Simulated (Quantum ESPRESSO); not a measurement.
# Ag2Pd3 in Quantum ESPRESSO: further runs, part 2 of 2

Quantum ESPRESSO 7.5. The steps go on from the part before.

## Step 3: Work function, PBE+D3(BJ)

pw.in reads:

```
&CONTROL
  calculation = 'scf'
  prefix = 'pwscf'
  outdir = './tmp'
  pseudo_dir = './pseudo'
  tprnfor = .true.
  disk_io = 'low'
/
&SYSTEM
  ibrav = 0
  celldm(1) = 8
  nat = 5
  ntyp = 2
  ecutwfc = 50
  ecutrho = 250
  nbnd = 56
  occupations = 'smearing'
  smearing = 'gaussian'
  degauss = 0.00734986
  vdw_corr = 'grimme-d3'
  dftd3_version = 4
/
&ELECTRONS
  conv_thr = 5d-09
  electron_maxstep = 150
  mixing_beta = 0.3
  mixing_mode = 'local-TF'
  diagonalization = 'rmm-paro'
  tqr = .true.
/
ATOMIC_SPECIES
Pd   106.4200 pd_pbe_v1.4.uspp.F.UPF
Ag   107.8682 ag_pbe_v1.4.uspp.F.UPF
CELL_PARAMETERS alat
  0.6647302601894   0.0000000000000   0.0000000000000
 -0.3323651300784   0.5756732919925   0.0000000000000
  0.0000000000000   0.0000000000000   5.7537392763085
ATOMIC_POSITIONS crystal
Pd     0.6666666700    0.3333333400    0.3079072855
Ag     0.0000000000    0.0000000000    0.4039536427
Pd     0.6666666700    0.3333333400    0.5000000000
Ag     0.0000000000    0.0000000000    0.5960463573
Pd     0.6666666700    0.3333333400    0.6920927145
K_POINTS automatic
11 11 1 0 0 0
```

pp_density.in reads:

```
&INPUTPP
  prefix = 'pwscf'
  outdir = './tmp'
  filplot = 'density.dat'
  plot_num = 0
/
&PLOT
  nfile = 1
  filepp(1) = 'density.dat'
  iflag = 3
  output_format = 6
  fileout = 'density.cube'
/
```

pp_potential.in reads:

```
&INPUTPP
  prefix = 'pwscf'
  outdir = './tmp'
  filplot = 'potential.dat'
  plot_num = 11
/
&PLOT
  nfile = 1
  filepp(1) = 'potential.dat'
  iflag = 3
  output_format = 6
  fileout = 'potential.cube'
/
```

Potentials or basis: GBRV 1.5 PBE.

Started as:

```
$ OMP_NUM_THREADS=1 mpirun -n 2 pw.x -nk 2 -in pw.in > pw.out
$ OMP_NUM_THREADS=1 mpirun -n 1 pp.x -in pp_density.in > pp_density.out
$ OMP_NUM_THREADS=1 mpirun -n 1 pp.x -in pp_potential.in > pp_potential.out
```

pw.out:

```text
This program is part of the open-source Quantum ESPRESSO suite
     for quantum simulation of materials; please cite
         "P. Giannozzi et al., J. Phys.:Condens. Matter 21 395502 (2009);
         "P. Giannozzi et al., J. Phys.:Condens. Matter 29 465901 (2017);
         "P. Giannozzi et al., J. Chem. Phys. 152 154105 (2020);
     in publications or presentations arising from this work. More details at

     Message from routine setup:
     using ibrav=0 with symmetry is DISCOURAGED, use correct ibrav instead

     K-points division:     npool     =       2
     Subspace diagonalization in iterative solution of the eigenvalue problem:
     a serial algorithm will be used

     G-vector sticks info
     --------------------
     sticks:   dense  smooth     PW     G-vecs:    dense   smooth      PW
     Sum         499     379    121                75513    53649    9223

     Using Slab Decomposition

     bravais-lattice index     =            0
     lattice parameter (alat)  =       8.0000  a.u.
     unit-cell volume          =    1127.3056 (a.u.)^3
     number of atoms/cell      =            5
     number of atomic types    =            2
     number of electrons       =        86.00
     number of Kohn-Sham states=           56
     kinetic-energy cutoff     =      50.0000  Ry
     charge density cutoff     =     250.0000  Ry
     scf convergence threshold =      5.0E-09
     mixing beta               =       0.3000
     number of iterations used =            8  local-TF  mixing
     Exchange-correlation=  SLA  PW   PBX  PBC
                           (   1   4   3   4   0   0   0)

     celldm(1)=   8.000000  celldm(2)=   0.000000  celldm(3)=   0.000000
     celldm(4)=   0.000000  celldm(5)=   0.000000  celldm(6)=   0.000000

     crystal axes: (cart. coord. in units of alat)
               a(1) = (   0.664730   0.000000   0.000000 )
               a(2) = (  -0.332365   0.575673   0.000000 )
               a(3) = (   0.000000   0.000000   5.753739 )

     reciprocal axes: (cart. coord. in units 2 pi/alat)
               b(1) = (  1.504370  0.868548 -0.000000 )
               b(2) = (  0.000000  1.737096  0.000000 )
               b(3) = (  0.000000 -0.000000  0.173800 )

     PseudoPot. # 1 for Pd read from file:
     pd_pbe_v1.4.uspp.F.UPF
     Pseudo is Ultrasoft + core correction, Zval = 16.0
[... 64 lines left out ...]
                       cart. coord. in units 2pi/alat
        k(    1) = (   0.0000000   0.0000000   0.0000000), wk =   0.0165289
        k(    2) = (   0.0000000   0.1579179   0.0000000), wk =   0.0991736
        k(    3) = (   0.0000000   0.3158357   0.0000000), wk =   0.0991736
        k(    4) = (   0.0000000   0.4737536   0.0000000), wk =   0.0991736
        k(    5) = (   0.0000000   0.6316714   0.0000000), wk =   0.0991736
        k(    6) = (   0.0000000   0.7895893   0.0000000), wk =   0.0991736
[... 8 lines left out ...]
        k(   15) = (   0.4102826   0.7106303   0.0000000), wk =   0.0991736
        k(   16) = (   0.4102826   0.8685482   0.0000000), wk =   0.0991736

     Dense  grid:    75513 G-vectors     FFT dimensions: (  27,  27, 240)

     Smooth grid:    53649 G-vectors     FFT dimensions: (  24,  24, 216)
     Real space treatment of Q(r)

     Initializing real-space augmentation for DENSE grid
     Message from routine real_space_q:
     integrated real space q too different from target q
     Largest difference:   0.000067 for atom type # 2

     Initial potential from superposition of free atoms

     starting charge      83.4999, renormalised to      86.0000

     negative rho (up, down):  2.462E-01 0.000E+00
     Starting wfcs are   62 randomized atomic wfcs

     Self-consistent Calculation

     iteration #  1     ecut=    50.00 Ry     beta= 0.30
     ParO style diagonalization
     ethr =  1.00E-02,  avg # of iterations =  7.3

     negative rho (up, down):  2.507E-01 0.000E+00
[... 148 lines left out ...]
     iteration # 18     ecut=    50.00 Ry     beta= 0.30
     RMM-DIIS diagonalization
     ethr =  1.99E-11,  avg # of iterations =  2.9

     negative rho (up, down):  2.465E-01 0.000E+00

     End of self-consistent calculation

          k = 0.0000 0.0000 0.0000 (  6625 PWs)   bands (ev):

   -85.8484 -85.8484 -49.3022 -49.3013 -49.2501 -49.2501 -49.2501 -49.2501
   -43.8414 -43.8367 -43.8367 -43.6563 -43.6563 -43.6563 -43.6563 -43.4421
   -43.4421  -1.2763  -0.7140   0.0561   0.4424   0.7686   1.4193   1.4193
     1.4486   1.4486   2.2192   2.3563   2.4128   2.4128   2.4866   2.4866
     3.2776   3.4519   3.4519   3.6007   3.6007   3.6734   3.6734   4.2301
     4.9064   4.9064   5.1953   5.1953   5.1968   5.1968   6.1221   6.7710
    10.2581  10.8326  11.4999  13.0309  13.2020  15.6360  15.8835  18.5502
[... 143 lines left out ...]
   -85.8296 -85.8296 -49.3845 -49.3843 -49.3520 -49.3519 -49.2782 -49.2779
   -44.0312 -43.9840 -43.8509 -43.8509 -43.8068 -43.8037 -43.8037 -43.4072
   -43.4072   0.6841   0.7055   0.9361   1.0080   1.2021   1.2661   1.2893
     1.3680   1.5914   1.6914   2.9312   2.9995   3.2469   3.3488   3.5141
     3.6281   3.7522   3.8128   4.0686   4.2574   4.2768   4.3734   4.6524
     4.9098   5.0225   9.8730  10.2503  10.2757  10.9769  11.6001  12.3867
    13.0598  13.1156  13.5419  13.8177  14.6353  14.9526  15.3842  15.8250

     the Fermi energy is     5.4551 ev

!    total energy              =   -1187.46661127 Ry
     estimated scf accuracy    <          8.6E-10 Ry
     smearing contrib. (-TS)   =      -0.00136459 Ry
     internal energy E=F+TS    =   -1187.46524668 Ry

     The total energy is F=E-TS. E is the sum of the following terms:
     one-electron contribution =   -8724.06275384 Ry
     hartree contribution      =    4385.11610939 Ry
     xc contribution           =    -151.99935792 Ry
     ewald contribution        =    3303.64974607 Ry
     DFT-D3 Dispersion         =      -0.16899039 Ry

     convergence has been achieved in  18 iterations

     negative rho (up, down):  2.465E-01 0.000E+00

     Forces acting on atoms (cartesian axes, Ry/au):

     atom    1 type  1   force =     0.00000000   -0.00000000    0.00468335
     atom    2 type  2   force =     0.00000000    0.00000000   -0.00174055
     atom    3 type  1   force =     0.00000000   -0.00000000    0.00000000
     atom    4 type  2   force =     0.00000000    0.00000000    0.00174055
     atom    5 type  1   force =     0.00000000    0.00000000   -0.00468335

     Total force =     0.007066     Total SCF correction =     0.000123

=------------------------------------------------------------------------------=
   JOB DONE.
=------------------------------------------------------------------------------=
```

pp_density.out:

```text
This program is part of the open-source Quantum ESPRESSO suite
     for quantum simulation of materials; please cite
         "P. Giannozzi et al., J. Phys.:Condens. Matter 21 395502 (2009);
         "P. Giannozzi et al., J. Phys.:Condens. Matter 29 465901 (2017);
         "P. Giannozzi et al., J. Chem. Phys. 152 154105 (2020);
     in publications or presentations arising from this work. More details at

     IMPORTANT: XC functional enforced from input :
     Exchange-correlation= PBE
                           (   1   4   3   4   0   0   0)
     Any further DFT definition will be discarded
     Please, verify this is what you really want

     G-vector sticks info
     --------------------
     sticks:   dense  smooth     PW     G-vecs:    dense   smooth      PW
     Sum         499     379    121                75513    53649    9223

     Using Slab Decomposition

     Initializing real-space augmentation for DENSE grid
     Message from routine real_space_q:
     integrated real space q too different from target q
     Largest difference:   0.000067 for atom type # 2

     negative rho (up, down):  2.465E-01 0.000E+00

     Calling punch_plot, plot_num =   0
     Writing data to file  density.dat
     Reading data from file  density.dat

     Writing data to be plotted to file density.cube
     Plot Type: 3D                     Output format: Gaussian cube

=------------------------------------------------------------------------------=
   JOB DONE.
=------------------------------------------------------------------------------=
```

pp_potential.out:

```text
This program is part of the open-source Quantum ESPRESSO suite
     for quantum simulation of materials; please cite
         "P. Giannozzi et al., J. Phys.:Condens. Matter 21 395502 (2009);
         "P. Giannozzi et al., J. Phys.:Condens. Matter 29 465901 (2017);
         "P. Giannozzi et al., J. Chem. Phys. 152 154105 (2020);
     in publications or presentations arising from this work. More details at

     IMPORTANT: XC functional enforced from input :
     Exchange-correlation= PBE
                           (   1   4   3   4   0   0   0)
     Any further DFT definition will be discarded
     Please, verify this is what you really want

     G-vector sticks info
     --------------------
     sticks:   dense  smooth     PW     G-vecs:    dense   smooth      PW
     Sum         499     379    121                75513    53649    9223

     Using Slab Decomposition

     Initializing real-space augmentation for DENSE grid
     Message from routine real_space_q:
     integrated real space q too different from target q
     Largest difference:   0.000067 for atom type # 2

     negative rho (up, down):  2.465E-01 0.000E+00

     Calling punch_plot, plot_num =  11
     Writing data to file  potential.dat
     Reading data from file  potential.dat

     Writing data to be plotted to file potential.cube
     Plot Type: 3D                     Output format: Gaussian cube

=------------------------------------------------------------------------------=
   JOB DONE.
=------------------------------------------------------------------------------=
```

Wall time 2.7 min (2 MPI ranks of Arm Neoverse V1, shared host); peak memory 0.58 GiB.

Results:

```yaml
Free_energy: -16156.3063 eV
Largest_force: 0.120 eV/Å
Band_gap_on_the_k_mesh: none (metal or under the smearing width)
Work_function_of_the_upper_face: 5.37 eV
Work_function_of_the_lower_face: 5.37 eV
```

Forces in eV/Å, atoms in the order of the input:
```
Pd   0.000  0.000  0.120
Ag   0.000  0.000 -0.045
Pd   0.000  0.000  0.000
Ag   0.000  0.000  0.045
Pd   0.000  0.000 -0.120
```

Levels at points of the mesh, in eV from the Fermi level:
```
           k point  band 40  band 41  band 42  band 43  band 44  band 45  band 46  band 47
(0.00, 0.00, 0.00)    -1.23    -0.55    -0.55    -0.26    -0.26    -0.26    -0.26     0.67
```

Caveat: real space augmentation costs some meV and hundredths of eV per Å.
